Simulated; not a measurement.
A plane-wave DFT run (scalar-relativistic PAW potentials unless the input names others): input and command.

```yaml
crystal:
  lattice:
    - [6.5699129062, 0.0, 0.0]
    - [-3.2849564531, 5.6897114774, 0.0]
    - [0.0, 0.0, 7.0312467593]
  atoms:
    - { symbol: B, position: [0.3333333333, 0.6666666667, 0.25] }
    - { symbol: B, position: [0.6666666667, 0.3333333333, 0.75] }
    - { symbol: Br, position: [0.0593381739, 0.364744356, 0.2642222288] }
    - { symbol: Br, position: [0.6945938179, 0.0593381739, 0.7428888856] }
    - { symbol: Br, position: [0.635255644, 0.6945938179, 0.2428888856] }
    - { symbol: Br, position: [0.9406618261, 0.635255644, 0.7642222288] }
    - { symbol: Br, position: [0.3054061821, 0.9406618261, 0.2428888856] }
    - { symbol: Br, position: [0.364744356, 0.3054061821, 0.7428888856] }
basis:
  ecutwfc: 420
kpoints:
  mp_grid: { grid: [6, 6, 4] }
hamiltonian:
  xc: pbesol
  hubbard: { sites: [{ species: B, l: p, u_eff: 20.0 }] }
scf:
  occupations: { method: gaussian, width: 0.05 }
  max_iter: 75
output:
  forces: true
  eigenvalues: true
  stress: true
```

```bash
dft run input.yaml --threads 2 --pin off --max-ram 5120MiB --backend cpu --events-out ev --progress --plain --runs-dir out
```

Abridged log:
```
Basis set: ecut = 420 eV, 5075 PW (Γ), exchange–correlation on 90×90×96 points (8 copies of the dense FFT grid, shifted against one another)
Bands: 32, of which v1, the nominal top of the filled ones, is band 24 counted from 1 (23 counted from 0)
Symmetry: 2 space group operations
k-points: 60 of 144 (time reversal used)
SCF iter   1: F=—  HF=-16702.902813 eV  |F-HF|=—  |Δ(HF+E_count)|=         —  Δρ=3.49e-2  dr2=4.06e0  ethr=3.10e-3  ⟨swp⟩=9.3  Hψ=11894  notcnv=0  defer=24
SCF iter   2: F=—  HF=-16702.323302 eV  |F-HF|=—  |Δ(HF+E_count)|=   5.80e-1  Δρ=1.72e-2  dr2=6.62e-1  ethr=3.10e-3  ⟨swp⟩=3.1  Hψ=4169  notcnv=0  defer=193
SCF iter   3: F=—  HF=-16702.931369 eV  |F-HF|=—  |Δ(HF+E_count)|=   6.08e-1  Δρ=5.70e-3  dr2=6.42e-2  ethr=1.38e-3  ⟨swp⟩=4.1  Hψ=4733  notcnv=0  defer=195
SCF iter   4: F=—  HF=-16703.126779 eV  |F-HF|=—  |Δ(HF+E_count)|=   1.95e-1  Δρ=1.64e-3  dr2=1.68e-2  ethr=1.34e-4  ⟨swp⟩=5.3  Hψ=5708  notcnv=0  defer=184
SCF iter   5: F=—  HF=-16703.133271 eV  |F-HF|=—  |Δ(HF+E_count)|=   6.49e-3  Δρ=3.67e-4  dr2=3.35e-4  ethr=3.51e-5  ⟨swp⟩=4.7  Hψ=4685  notcnv=0  defer=183
SCF iter   6: F=—  HF=-16703.133504 eV  |F-HF|=—  |Δ(HF+E_count)|=   2.33e-4  Δρ=6.32e-5  dr2=1.42e-5  ethr=6.99e-7  ⟨swp⟩=2.8  Hψ=3918  notcnv=0  defer=183
SCF iter   7: F=—  HF=-16703.133510 eV  |F-HF|=—  |Δ(HF+E_count)|=   5.97e-6  Δρ=1.11e-5  dr2=6.15e-7  ethr=2.96e-8  ⟨swp⟩=3.5  Hψ=4419  notcnv=0  defer=183
SCF iter   8: F=-16703.133511 eV  HF=-16703.133511 eV  |F-HF|=6.44e-8  |Δ(HF+E_count)|=   1.23e-6  Δρ=2.25e-6  dr2=2.67e-8  ethr=2.08e-10  ⟨swp⟩=19.9  Hψ=14840  notcnv=0
SCF 1 converged in 8 iterations: F = -16703.133511 eV  dr2 = 2.67e-8
SCF converged after 8 iterations
Free energy (F): -16703.133511 eV
Harris-Foulkes:  -16703.133511 eV  (|F-HF|=6.44e-8)
Internal energy: -16703.133511 eV  (E = F + TS)
E sigma→0 (E₀):  -16703.133511 eV
Fermi energy:    2.671473 eV
--- Forces (eV/Å), atoms counted from 1 ---
  atom   1  B     -0.01430872    -0.03356979     0.00181723
  atom   2  B      0.01430872     0.03356979     0.00181723
  atom   3  Br    -0.95446934    -2.04861554     0.09394438
  atom   4  Br     1.32894053    -1.88682249    -0.04787750
  atom   5  Br     2.29491333     0.19853693    -0.04788333
  atom   6  Br     0.95446934     2.04861554     0.09394438
  atom   7  Br    -1.32894053     1.88682249    -0.04787750
  atom   8  Br    -2.29491333    -0.19853693    -0.04788333
--- Stress (GPa, compression-positive) ---
        8.263124      -0.045933       0.000000
       -0.045935       8.179180       0.000000
        0.000000       0.000000       0.338087
  P = ⅓ Tr σ = 5.5935 GPa (55.935 kbar)
Occupation matrices written to <dir>
```

**Question.** What is wrong with this input?

**Answer.** The fault is an enormous or negative U (hamiltonian.hubbard: not typed → {"sites": [{"species": "B", "l": "p", "u_eff": 20.0}]}, the first being the value of the sound run). Setting it back cures it. The run converged all the same, with an energy at zero smearing 3.1 eV/atom above the reference's (the Hamiltonian itself differs), pressure 5.59 GPa, largest force 2.308 eV/Å, gap on the mesh 4.52 eV, so convergence alone doesn't show that an input is right. A reference run from the same start on usual settings converged with pressure -0.05 GPa, largest force 0.060 eV/Å, gap on the mesh 3.71 eV.

It took 26 s on 2 threads of AMD EPYC 7R43 64-Core Processor (Zen 3), on a shared host, peak memory 0.95 GiB.